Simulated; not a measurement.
**CuO under changes of volume**

One of the cells (9.482 Å³/atom); the others are scaled copies at fixed shape and fractional positions:

```xyz
2
Lattice="0.0000 2.1166 2.1166 2.1166 0.0000 2.1166 2.1166 2.1166 0.0000" Properties=species:S:1:pos:R:3 pbc="T T T"
Cu    1.9814    1.9843    0.1219
O     2.2518    2.2488    1.9946
```

The cell comes from a database or a generator and needn't be the stable form of this composition.

| Item | Value |
| --- | --- |
| Program | unnamed code |
| Functional | BLYP |
| Potentials or basis | built-in PAW |
| Cutoff | 420 eV (not typed: the program's choice for these potentials) |
| k mesh | 11 × 11 × 11 |
| Occupations | fermi-dirac, width 0.05 eV |
| Spin | no spin polarisation |

```csv
volume (Å³/atom),energy over the lowest point (meV/atom),pressure (GPa),largest force (eV/Å)
8.913,189.37,43.5,1.487
9.103,141.90,37.1,1.312
9.292,101.68,31.3,1.149
9.482,68.05,26.0,0.999
9.671,?,?,?
9.861,17.68,17.0,0.729
10.051,0.00,13.2,0.609
```

**Question.** What does the run at 9.671 Å³/atom give?

**Answer.** Energy over the lowest point 40.14 meV/atom; pressure 21.3 GPa; largest force 0.859 eV/Å.

Worked out: A Birch-Murnaghan fit of order 3 (a polynomial in V^(-2/3)) to the other rows has no minimum within the range. It gives 40.25 meV/atom at 9.671 Å³/atom, against the run's 40.14, and -dE/dV = 21.2 GPa, against 21.3.

Energies are extrapolated to zero smearing.

Caveats: an odd number of electrons without spin polarisation forces a metal; a magnetic or distorted state may lie lower; the run has no spin polarisation; the PAW data sets come from PBE, with cores solved anew for the run's functional, which leaves a small shift of forces and pressure.

Cost: 7 timed runs behind this (BLYP single point; inputs of 2 atoms) took 12 to 19 s of wall time each (median 13 s), on 2 threads of Arm Neoverse V1. Launch command: `dft run input.yaml --threads 2 --pin off --max-ram 5632MiB --backend cpu --events-out ev --progress --plain --runs-dir out`. The hosts were shared, so the times are rough. The program was a development build.
